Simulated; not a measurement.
# Gap bowing between TiO₂ and ZrO₂

Plane-wave DFT, PBE, scalar-relativistic PAW potentials, cutoff 420 eV, no spin-orbit coupling; no spin polarisation. Zr takes a share x of the Ti sites in ordered cells of 12 atoms, both ends in space group P4_2/mnm (not the usual structure of ZrO₂); cell and atoms relaxed, the order of lowest energy found at each x, Kohn–Sham gaps over the whole zone.

```csv
x,space group,V (Å³/atom),gap (eV)
0.000,P4_2/mnm,10.650,1.860
0.250,Immm,11.246,1.977
0.500,I4_1md,?,?
0.750,Immm,12.456,2.516
1.000,P4_2/mnm,13.070,3.565
```

**Question.** Fit the bowing parameter and predict the missing row.

**Answer.** With E_g(x) = (1 − x)E_A + xE_B − b x(1 − x), the given alloys yield b = 1.65 eV at x = 0.250, 3.32 eV at x = 0.750; least squares gives b = 2.49 eV. At x = 0.500 the line stands at 2.712 eV and the fit at 2.090 eV; the run gave 2.340 eV. The miss is 250 meV: this row alone gives b = 1.49 eV, so one b doesn't serve. Row by row, b is largest next to the wide-gap end, as expected where even a small share of the narrow-gap member's atoms brings its own states to a band edge. Another order at x = 0.500 has a gap of 2.089 eV against 2.340 eV, so the order alone moves the gap by 0.25 eV. A linear mix of volumes gives 11.860 Å³/atom against 11.852 (-0.1 %).

Cost: about 20 core-minutes for the runs cited, on Intel Xeon Processor @ 2.70GHz (shared hosts).